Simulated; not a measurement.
BaCd, one cell by several methods

```
Ba Cd
1.0
     4.25197    0.00000    0.00000
     0.00000    4.25197    0.00000
     0.00000    0.00000    4.25197
Ba Cd
1 1
Direct
  0.00000 0.00000 0.00000
  0.50000 0.50000 0.50000
```

Atom numbers follow the list: Ba1, Cd2.

The cell is the one relaxed in the Materials Project (mp-527), not relaxed further here; entries there can be hypothetical.

Spin–orbit coupling is left out, though it moves levels of the heavy atoms by tenths of an eV or more.

Methods: DFT, PBEsol, PAW with the program's default frozen-core files, scalar-relativistic; DFT, PBEsol, all-electron PAW with datasets made for the crystal, scalar-relativistic; DFT, PBEsol, all-electron LAPW, scalar-relativistic.

For PAW: a Γ-centred 9×9×9 k mesh, Fermi–Dirac smearing of 0.08 eV, cutoff 420 eV, no spin polarisation; the PAW files were made with PBE, and the program remakes their frozen cores for this functional. The crystal-made all-electron datasets (AE datasets) take a cutoff of 240 eV at this cell. LAPW targets a basis error of 1 meV/atom. The runs share mesh, smearing and spin set-up. Plane-wave (PAW) pressures include the program's estimate of the Pulay term.

Stress and pressure are positive in compression.

Levels count from the Fermi level.

```csv
quantity,PAW,AE datasets,LAPW
pressure (GPa),-1.55,-1.55,-1.55
highest filled level at Γ (eV),-5.111,-5.111,-5.111
lowest empty level at Γ (eV),0.646,0.646,0.646
highest filled level at M (eV),-3.346,-3.345,-3.345
lowest empty level at M (eV),0.528,0.528,0.528
```

PAW's pressure differs from the LAPW value by about 0.01 GPa or less. Datasets made for the crystal and LAPW share parts of one code, so their agreement isn't an independent check.

Timing: 3 timed runs behind this (inputs of 2 atoms) took 13 to 15 s of wall time each, on one thread (processor not recorded). Launch command: `dft run input.yaml --threads 1 --pin off --max-ram 2048MiB --backend cpu --events-out ev --progress --plain --runs-dir out`. The program was a development build.
